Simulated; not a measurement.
**Mg, hcp: geometry optimisation**

Level of theory: DFT, LDA (PW92), plane waves (420 eV) with PAW, scalar-relativistic. (PAW data from PBE, frozen cores regenerated.)

k-point mesh 11×11×6, Fermi-Dirac smearing 0.1 eV, no spin polarisation. Cell and atoms relax.

Starting structure:

```xyz
2
Lattice="3.2093 0.0000 0.0000 -1.6046 2.7793 0.0000 0.0000 0.0000 5.2103" Properties=species:S:1:pos:R:3 pbc="T T T"
Mg    0.0000    1.8529    1.3026
Mg    1.6046    0.9264    3.9077
```

**Question.** The pressure at the start is -2.5 GPa. By how much does the volume change?

**Answer.** From 23.24 to 21.61 Å³ per atom, -7.0 %. The final cell has a = 3.133 Å, c = 5.085 Å (c/a = 1.623).

**Question.** How much energy does the relaxation gain?

**Answer.** 13.6 meV per atom.

A run of the calculation behind this (2 atoms in its input) took 3.4 s (wall time) on 4 threads (processor not recorded). The program was a development build.
